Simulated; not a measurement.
**VFe: which magnetic state is lowest?**

All numbers below come from an electronic-structure code, DFT HSE06, scalar-relativistic, plane waves, PAW.

```
V Fe
1.0
     2.91000    0.00000    0.00000
     0.00000    2.91000    0.00000
     0.00000    0.00000    2.91000
V Fe
1 1
Cartesian
  1.4550 1.4550 1.4550
  0.0000 0.0000 0.0000
```

| Item | Value |
| --- | --- |
| plane-wave cutoff | 420 eV |
| Γ-centred k-mesh | 6×6×6 |
| occupation rule | Gaussian smearing, 0.05 eV |
| list of starting moments (μB, in atom order) | 2 4 |
| check for lower electronic states after the SCF | off |

All runs keep this geometry, which isn't relaxed for the lowest state (largest force there 0.000 eV/Å, pressure 18.9 GPa) and needn't be a stable compound; relaxing each order can shift differences of a few meV. Signs run over the atoms with starting moments. Site moments are spin moments in atom-centred spheres that scale with the neighbour distance. The states are those that the runs reached from these starts; a lower one can exist.

Task: Starts tried: ferromagnetic; ferrimagnetic in the cell, signs +-. Which state comes out lowest, and what are the moments?

Result: The lowest state is ferrimagnetic, reached from the start “ferromagnetic” and the start “ferrimagnetic in the cell, signs +-”, with site moments (μB) V -1.74, Fe +3.13.

```csv
start,ends,energy above lowest (meV/atom),site moments (μB),gap on mesh (eV),P (GPa)
ferromagnetic,ferrimagnetic,0.00,"V -1.74, Fe +3.13",metal,18.9
"ferrimagnetic in the cell, signs +-",ferrimagnetic,0.00,"V +1.74, Fe -3.13",metal,18.9
```

Time and hardware: of two timed runs behind this (HSE06 single point; inputs of 2 atoms), the shorter took 60 s of wall time and the longer 61 s, on 2 threads (processor not recorded). The program was a development build.
